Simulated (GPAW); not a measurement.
## HfTe2: single point with PBE

HfTe2:

```
Hf Te
1.0
     3.99240    0.00000    0.00000
    -1.99620    3.45752    0.00000
     0.00000    0.00000    7.03236
Hf Te
1 2
Direct
  0.00000 0.00000 0.00000
  0.66667 0.33333 0.75270
  0.33333 0.66667 0.24730
```

The cell is a database's computed one.

| Quantity | Value |
| --- | --- |
| Program | GPAW 26.7.0 |
| Task | single point |
| Functional | PBE |
| Potentials or basis | GPAW PAW data sets (gpaw-data 1.2.1) |
| Cutoff | 600 eV |
| Basis | pw |
| k mesh | 6 × 6 × 3 |
| Occupations | fermi-dirac, width 0.05 eV |
| Spin | no spin polarisation |
| Maxiter | 80 |

```
Pressure               : 0.5 GPa
Largest force          : 0.219 eV/Å
Band gap on the k mesh : none (metal or under the smearing width)
```

Forces in eV/Å, atoms in the order of the input:
```
Hf   0.000  0.000  0.000
Te   0.000  0.000 -0.219
Te   0.000  0.000  0.219
```

Stress tensor (GPa, compression positive):
```
-0.02  0.00  0.00
 0.00 -0.02  0.00
 0.00  0.00  1.49
```

Levels at points of the mesh, in eV from the Fermi level:
```
           k point  band 9  band 10  band 11  band 12  band 13  band 14  band 15  band 16
(0.00, 0.00, 0.00)   -2.24    -0.27     0.25     0.25     0.83     0.84     0.84     3.95
(0.50, 0.50, 0.00)   -2.64    -2.37    -2.25    -1.33     0.09     2.29     2.31     3.39
```

Wall time 26 s on 1 thread of Arm Neoverse V1, with other jobs on the host, peak memory 0.19 GiB.

Caveat: this functional lacks dispersion, which binds the layers, so the pressure and a relaxed spacing across them are unreliable. Spin-orbit coupling is left out, which matters for the levels of Hf, Te.
